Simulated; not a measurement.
**HfW₂: settings compared**

input.yaml:

```yaml
crystal:
  lattice:
    - [0.0, 3.776399, 3.776399]
    - [3.776399, 0.0, 3.776399]
    - [3.776399, 3.776399, 0.0]
  atoms:
    - { symbol: W, position: [0.625, 0.625, 0.625] }
    - { symbol: W, position: [0.125, 0.625, 0.625] }
    - { symbol: W, position: [0.625, 0.625, 0.125] }
    - { symbol: W, position: [0.625, 0.125, 0.625] }
    - { symbol: Hf, position: [0.0, 0.0, 0.0] }
    - { symbol: Hf, position: [0.25, 0.25, 0.25] }
  symmetry: { tolerance: 0.0003 }
kpoints:
  mp_grid: { grid: [4, 4, 4], shift: [0, 0, 0] }
magnetization:
  spin_polarized: false
scf:
  occupations: { method: methfessel_paxton, width: 0.0134 }
hamiltonian:
  pseudopotentials: { kind: paw }
  xc: r2scan
basis:
  ecutwfc: 500
output:
  forces: true
  stress: true
  eigenvalues: true
  write_density: true
  write_potential: true
  elf: true
  volumetric_format: npy
relax:
  max_steps: 40
  cell: {}
```

Launch command:

```bash
dft run input.yaml --threads 1 --pin off --max-ram 2560MiB --backend cpu --events-out ev --progress --plain --runs-dir out
```

Origin of the cell: a database entry, scaled a little.

Output of this run (shortened):

```
SCF iter   1: F=—  HF=-73056.354656 eV  Δρ=8.37e-3  dr2=7.41e-2  dr2_τ=2.58e-1  defer=3
SCF iter   2: F=—  HF=-73056.413848 eV  S|Δr|=    0.00e0  Δρ=4.06e-3  dr2=1.80e-2  dr2_τ=2.37e-3  defer=38
SCF iter   3: F=—  HF=-73056.415218 eV  S|Δr|=    0.00e0  Δρ=2.47e-3  dr2=3.02e-3  dr2_τ=6.45e-4  defer=38
SCF iter   4: F=—  HF=-73056.416996 eV  S|Δr|=    0.00e0  Δρ=1.14e-3  dr2=7.18e-4  dr2_τ=1.07e-4  defer=38
SCF iter   5: F=—  HF=-73056.417428 eV  S|Δr|=    0.00e0  Δρ=1.73e-4  dr2=1.67e-5  dr2_τ=1.68e-6  defer=38
SCF iter   6: F=—  HF=-73056.417441 eV  S|Δr|=    0.00e0  Δρ=2.62e-5  dr2=9.91e-7  dr2_τ=1.21e-7  defer=38
SCF iter   7: F=—  HF=-73056.417441 eV  S|Δr|=    0.00e0  Δρ=4.54e-6  dr2=3.15e-8  dr2_τ=1.25e-8
SCF iter   8: F=-73056.417441 eV  HF=-73056.417441 eV  S|Δr|=    0.00e0  Δρ=1.53e-6  dr2=2.14e-9  dr2_τ=2.67e-10
relax step   1: F+E_penalty+E_count = -73056.417441 eV  Δ(F+E_penalty+E_count) = +0.000e0 eV  max|allowed force component| = 7.903e-18 eV/Å  Δτ_max = 0.0000 Å  P = +2.639 GPa  Ω = 107.712 Å³ […]
relax step   2: F+E_penalty+E_count = -73056.369180 eV  Δ(F+E_penalty+E_count) = +4.826e-2 eV  max|allowed force component| = 1.475e-17 eV/Å  Δτ_max = 0.0000 Å  P = -5.986 GPa  Ω = 111.853 Å³ […]
relax step   3: F+E_penalty+E_count = -73056.426651 eV  Δ(F+E_penalty+E_count) = -9.210e-3 eV  max|allowed force component| = 2.062e-17 eV/Å  Δτ_max = 0.0000 Å  P = -0.103 GPa  Ω = 108.946 Å³ […]
relax step   4: F+E_penalty+E_count = -73056.426683 eV  Δ(F+E_penalty+E_count) = -3.259e-5 eV  max|allowed force component| = 2.853e-17 eV/Å  Δτ_max = 0.0000 Å  P = -0.002 GPa  Ω = 108.899 Å³ […]
relax step   5: F+E_penalty+E_count = -73056.427158 eV  Δ(F+E_penalty+E_count) = -4.746e-4 eV  max|allowed force component| = 3.026e-17 eV/Å  Δτ_max = 0.0000 Å  P = +0.001 GPa  Ω = 108.899 Å³  stress off target by 5.92e-4 GPa […]
SCF 5 converged in 5 iterations: F = -73056.427158 eV  dr2 = 1.44e-11
basis re-selected at this cell: Δ(F+E_penalty+E_count) = -4.746e-4 eV, ΔP = +0.002 GPa vs the last step (what re-selecting the basis moved, of the pressure what is left beyond the Pulay corre […]
SCF converged after 5 iterations
Stability not checked: this state was not tested for a lower state beside it, because cold or Methfessel-Paxton smearing, or corrected tetrahedra, fill the levels in a way that the test cannot read (fill_not_monotonic; […]
Free energy (F): -73056.427158 eV
Harris-Foulkes:  -73056.427158 eV  (|F-HF|=1.46e-11)
Internal energy: -73056.427158 eV  (E = F + TS)
E sigma→0 (E₀):  -73056.427158 eV
Fermi energy:    20.591632 eV
--- Per-component energies (eV) ---
  E_band       = -347.091580
  E_kinetic    = 2644.653942
  E_local      = -12981.404866  (includes V_loc(G=0)·N_el)
  E_nonlocal   = -2490.189758
  E_hartree    = 5854.578535
  E_xc         = -1561.066210
  E_vxc        = -1623.763837  (∫ρ·V_xc dr)
  E_paw        = -48276.062597  (= ΣΔE_a)
  E_vpaw       = 2311.908823  (= ΣTr[D̂ρ^β])
  E_aug_tail   = -0.000194  (compensation charges beyond the density's cutoff)
  E_vtau       = 82.547069  (kinetic-family band-sum trace: ∫τ·v_τ [+ j·A + Jᵃ·Aᵃ] dr)
  E_ewald      = -16245.227258
  E_core_change = -1.708751  (= ΣΔE_core)
  E_smearing   = 0.000000  (= −TS)
  Σ components = -73056.427158   (vs F -73056.427158, Δ=0.00e0)
--- Forces (eV/Å), atoms counted from 1 ---
  atom   1  W     -0.000000    -0.000000    -0.000000
  atom   2  W     -0.000000    -0.000000     0.000000
  atom   3  W      0.000000    -0.000000     0.000000
  atom   4  W      0.000000    -0.000000     0.000000
  atom   5  Hf     0.000000     0.000000     0.000000
  atom   6  Hf    -0.000000    -0.000000    -0.000000
  max |Σ_I F_I| component: 5.78e-18 eV/Å
--- Stress (GPa, compression-positive) ---
        0.000592       0.000000       0.000000
        0.000000       0.000592       0.000000
        0.000000       0.000000       0.000592
  P = ⅓ Tr σ = 0.0006 GPa (0.006 kbar)
--- Relaxed structure (4 steps of the walk, 3 accepted, 1 SCFs on fresh bases) ---
  F+E_penalty+E_count = -73056.427158 eV   max|allowed force component| = 3.026e-17 eV/Å   (the final SCF, on the basis selected at the relaxed cell)
  cell:  # Å, volume = 108.8993 Å³
    - [0.0, 3.790225, 3.790225]
    - [3.790225, 0.0, 3.790225]
    - [3.790225, 3.790225, 0.0]
  atoms:
    - { symbol: W, position: [0.625, 0.625, 0.625] }
    - { symbol: W, position: [0.125000, 0.625, 0.625] }
    - { symbol: W, position: [0.625, 0.625, 0.125000] }
    - { symbol: W, position: [0.625, 0.125000, 0.625] }
    - { symbol: Hf, position: [0.0, 0.0, 0.0] }
    - { symbol: Hf, position: [0.250000, 0.250000, 0.250000] }
```

The same input was run again with these changes:

1. `hamiltonian.xc` r2scan → pbe; `scf.occupations.width` 0.0134 → default; `scf.occupations.method` methfessel_paxton → tetrahedron_uncorrected
2. `relax.f_tol` default → 0.02; `relax.max_displacement` default → 0.05
3. `scf.eigensolver.kind` default → davidson
4. `scf.algorithm` default → direct_min

```tsv
run	end	SCF iterations	volume (Å³/atom)	max force component (eV/Å)	moment (μB)	ΔE(σ→0) (meV/atom)
base	converged	32	18.15	0.000	–	0
1	converged	34	18.46	0.000	–	–
2	converged	32	18.15	0.000	–	0.00
3	converged	35	18.15	0.000	–	0.00
4	converged	36	18.15	0.000	–	0.00
```

Energies are compared only where functional, datasets, charge and starting cell are the same.

Caveats of the base run: no moments, though an odd count or open d shells may carry them; no spin-orbit coupling, though heavy elements are present; the k mesh is coarse if the cell is a metal; the relaxation held the start's symmetry, so the end may be a saddle point.

Run 1: forces and stress under tetrahedra may miss the slope of the energy.

Time of the base run: 37 s on 1 thread of Intel(R) Xeon(R) Platinum 8375C CPU @ 2.90GHz (Ice Lake), with other jobs on the host, peak memory 0.77 GiB, from the program's own first density.
